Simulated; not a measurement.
Sn2Ir:

```xyz
3
Lattice="0.0000 3.1690 3.1690 3.1690 0.0000 3.1690 3.1690 3.1690 0.0000" Properties=species:S:1:pos:R:3 pbc="T T T"
Ir    0.0000    0.0000    0.0000
Sn    4.7535    4.7535    4.7535
Sn    1.5845    1.5845    1.5845
```

Base run:

| Property | Result |
| --- | --- |
| Program | unnamed code |
| Functional | PBEsol |
| Potentials or basis | all-electron LAPW, scalar-relativistic |
| Cutoff | 252 eV |
| Density cutoff | 1010 eV |
| Basis error allowed | 0.002 eV/atom |
| k mesh | 5 × 5 × 5 |
| Occupations | fermi-dirac, width 0.05 eV |
| Spin | no spin polarisation |

Its results: pressure 0.8 GPa.

Question: The run is repeated on the same cell with these changes: k mesh from 5 × 5 × 5 to 7 × 7 × 7. What comes out?

Answer: Pressure 0.2 GPa.

Caveats: the k mesh is thin for a metal, which can move the energy by tens of meV per atom (some runs).

Not every run made on this cell is shown here.

Run times: of two timed runs behind this (PBEsol band structure; inputs of 3 atoms), the shorter took 11 s of wall time and the longer 16 s, on 2 threads of Arm Neoverse V1 or Arm Neoverse V2. The hosts were shared with other jobs. The program was a development build.
